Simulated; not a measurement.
# Structure relaxation of TaAgO₃

All numbers below come from an electronic-structure code, DFT r2SCAN, scalar-relativistic, plane waves, PAW.

The start is a database structure of TaAgO₃, space group Pm-3m (No. 221).

The final relaxation ran on this input, with the default PAW datasets:

```yaml
crystal:
  lattice:
    - [3.9584721886, 0.0, 0.0]
    - [0.0, 3.9584721886, 0.0]
    - [0.0, 0.0, 3.9584721886]
  atoms:
    - { symbol: Ta, position: [0.0, 0.0, 0.0] }
    - { symbol: Ag, position: [0.5, 0.5, 0.5] }
    - { symbol: O, position: [0.0, 0.0, 0.5] }
    - { symbol: O, position: [0.0, 0.5, 0.0] }
    - { symbol: O, position: [0.5, 0.0, 0.0] }
basis:
  ecutwfc: 500
kpoints:
  mp_grid: { grid: [8, 8, 8] }
hamiltonian:
  xc: r2scan
scf:
  occupations: { method: gaussian, width: 0.02 }
output:
  forces: true
  stress: true
  eigenvalues: true
relax:
  adjacent_minimum: "off"
  f_tol: 0.01
  max_steps: 80
  cell: { stress_tol: 0.05 }
```

Launched as:

```bash
dft run input.yaml --threads 1 --pin off --max-ram 2560MiB --backend cpu --events-out ev --progress --plain --runs-dir out
```

It took 20 s on 1 thread of Arm Neoverse V2, with other jobs on the host, peak memory 0.5 GiB.

The program printed at the end:

```
SCF converged after 5 iterations
Free energy (F): -19257.287241 eV
Harris-Foulkes:  -19257.287241 eV  (|F-HF|=1.09e-11)
Internal energy: -19257.287241 eV  (E = F + TS)
E sigma→0 (E₀):  -19257.287241 eV
Fermi energy:    11.878813 eV
--- Per-component energies (eV) ---
  E_band       = -501.595558
  E_kinetic    = 1421.965275
  E_local      = -4128.702205  (includes V_loc(G=0)·N_el)
  E_nonlocal   = 243.085727
  E_hartree    = 1687.564808
  E_xc         = -600.226890
  E_vxc        = -797.011478  (∫ρ·V_xc dr)
  E_paw        = -12830.183804  (= ΣΔE_a)
  E_vpaw       = -665.886961  (= ΣTr[D̂ρ^β])
  E_aug_tail   = 0.003182  (compensation charges beyond the density's cutoff)
  E_vtau       = 49.821251  (kinetic-family band-sum trace: ∫τ·v_τ [+ j·A + Jᵃ·Aᵃ] dr)
  E_ewald      = -5049.431921
  E_core_change = -1.361414  (= ΣΔE_core)
  E_smearing   =  0.000000  (= −TS)
  E_closure    =  0.000000  (closes the sum)
  Σ components = -19257.287241   (vs F -19257.287241, Δ=0.00e0)
--- Forces (eV/Å), atoms counted from 1 ---
  atom   1  Ta     0.00000000     0.00000000     0.00000000
  atom   2  Ag     0.00000000     0.00000000     0.00000000
  atom   3  O      0.00000000     0.00000000     0.00000000
  atom   4  O      0.00000000     0.00000000     0.00000000
  atom   5  O      0.00000000     0.00000000     0.00000000
  max |Σ_I F_I| component: 2.47e-29 eV/Å
--- Stress (GPa, compression-positive) ---
        0.033929       0.000000       0.000000
        0.000000       0.033929       0.000000
        0.000000       0.000000       0.033929
  P = ⅓ Tr σ = 0.0339 GPa (0.339 kbar)
--- Relaxed structure (2 steps of the walk, 2 accepted, 1 SCFs on fresh bases) ---
  F+E_penalty+E_count = -19257.28724147 eV   max|allowed force component| = 2.030e-29 eV/Å   (the final SCF, on the basis selected at the relaxed cell)
  cell:  # Å, volume = 61.9826 Å³
    - [3.957522, 0.000000, 0.000000]
    - [0.000000, 3.957522, 0.0]
    - [0.000000, 0.0, 3.957522]
  atoms:
    - { symbol: Ta, position: [0.000000, 0.000000, 0.000000] }
    - { symbol: Ag, position: [0.5, 0.5, 0.5] }
    - { symbol: O, position: [0.000000, 0.000000, 0.5] }
    - { symbol: O, position: [0.000000, 0.5, 0.000000] }
    - { symbol: O, position: [0.5, 0.000000, 0.000000] }
```

Total energies depend on the potentials used, so only differences within one code and one set of settings carry meaning.

The result has space group Pm-3m (No. 221). Ta is coordinated by 6 O at 1.98 Å; Ag has 12 O at 2.80 Å; around O lie 2 Ta at 1.98 Å.

Against the elements it lies at -2.214 eV/atom. Formation energies are uncorrected and refer to the elements' standard structures at the same level (O₂ as a molecule).

Spin–orbit coupling is left out.

Symmetry constrained the relaxation, so the result can be a saddle point.